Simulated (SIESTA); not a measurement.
GdSe:

```xyz
2
Lattice="0.0000 2.8855 2.8855 2.8855 0.0000 2.8855 2.8855 2.8855 0.0000" Properties=species:S:1:pos:R:3 pbc="T T T"
Gd    0.0000    0.0000    0.0000
Se    2.8855    2.8855    2.8855
```

| Property | Result |
| --- | --- |
| Program | SIESTA 5.4.2 |
| Task | single point |
| Functional | PBE |
| Potentials or basis | PseudoDojo 0.4 standard with PseudoDojo 3+ lanthanides (4f in the core) (PBE files) |
| Basis | DZP (energy shift 0.002 Ry; radii capped at 9.5 bohr) |
| Grid cutoff | 800 Ry |
| Energy shift | 0.002 Ry |
| k mesh | 8 × 8 × 8 |
| Occupations | fermi-dirac, width 0.05 eV |
| Spin | collinear spin, ferromagnetic start |
| Starting moments | [7.0, 0.0] μB |

On this cell: pressure 4.8 GPa; largest force zero by symmetry; net moment 0.00 μB per cell; band gap on the k mesh none (metal or under the smearing width).

The same run follows on a disturbed copy (atoms moved at random, drawn with an rms of 0.05 Å):

```
CELL_PARAMETERS angstrom
0.00000 2.88550 2.88550
2.88550 0.00000 2.88550
2.88550 2.88550 0.00000
ATOMIC_POSITIONS crystal
Gd 0.00474 0.99135 0.00466
Se 0.50032 0.49997 0.50285
```

What does the disturbed cell give?

The energy (extrapolated to zero smearing) moves by +1.6 meV/atom; pressure 4.8 GPa; largest force 0.221 eV/Å; net moment 0.00 μB per cell; band gap on the k mesh none (metal or under the smearing width).

Forces on the atoms (eV/Å):
```
Gd   0.148 -0.135  0.092
Se  -0.148  0.136 -0.092
```

Caveats: semicore shells carry a single zeta, which can move pressures by several GPa and volumes by a few percent; spin-orbit coupling is left out, which moves the levels of the heavy elements; the 4f electrons are frozen in the core as for a trivalent ion, so they carry no moment and show no levels; the basis of atomic orbitals isn't converged, which shifts pressures, moduli and gaps.

Of two timed runs behind this (PBE single point; inputs of 2 atoms), the shorter took 3 min of wall time and the longer 3.1 min, on one thread of Arm Neoverse V1. Launch command of the longer: `siesta GdSe.fdf > GdSe.out 2>&1`. The hosts were shared, so the times are rough.
